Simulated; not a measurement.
# Property card for CdO₂

Method: DFT PBE, scalar-relativistic, plane waves, PAW.

Cutoff 420 eV; k points 18×18×12 on the computed 3-atom cell (Γ-centred); Gaussian smearing, width 0.10 eV; collinear spin from starting moments 0.2 1.0 1.0 μB.

The structure is relaxed at this level of theory with its symmetry kept, and needn't be the ground state of this composition.

```cif
data_structure
_symmetry_space_group_name_H-M 'P 1'
_symmetry_Int_Tables_number 1
_cell_length_a 3.4706
_cell_length_b 3.4706
_cell_length_c 4.0358
_cell_angle_alpha 90.000
_cell_angle_beta 90.000
_cell_angle_gamma 120.000
_cell_volume 42.10
loop_
_atom_site_label
_atom_site_type_symbol
_atom_site_fract_x
_atom_site_fract_y
_atom_site_fract_z
_atom_site_occupancy
Cd1 Cd 0.00000 0.00000 0.00000 1
O1 O 0.66667 0.33333 0.75481 1
O2 O 0.33333 0.66667 0.24519 1
```

- Space group: P-3m1 (No. 164)
- Volume per atom: 14.03 Å³
- Formation energy from the elements' standard states (uncorrected): -0.004 eV/atom
- Kohn–Sham band gap: none (metal)
- Density of states at the Fermi level: 1.1 states/eV per cell
- Orbital (Löwdin) character within 0.5 eV of the Fermi level: O 2p 91 %
- Bader charge by site (e): Cd (1 in the cell) 1.35, O (2 in the cell) -0.68
- Total moment: 2.00 μB per cell
- Moment by site (μB): Cd1 0.16, O2 0.90, O3 0.90

The cell holds layers, chains or molecules and no dispersion correction was added, so their binding is poorly described.

Only this magnetic start was tried.

Another cell of CdO2 relaxed alike, in Pa-3, lies 0.52 eV/atom lower, so this cell isn't the stable form at this level.

The cell was found from a structure generator's guess, not taken from experiment. Löwdin shares on free-atom orbitals overweight diffuse shells.

Time and hardware: 3 of the runs behind this (inputs of 3 to 12 atoms) took 2.1 to 3.4 min of wall time each, on one thread of AMD EPYC (Zen 3). Launch command: `dft run input.yaml --threads 1 --pin off --max-ram 2560MiB --backend cpu --events-out ev --progress --plain --runs-dir out`. The hosts were shared with other jobs. The program was a development build.
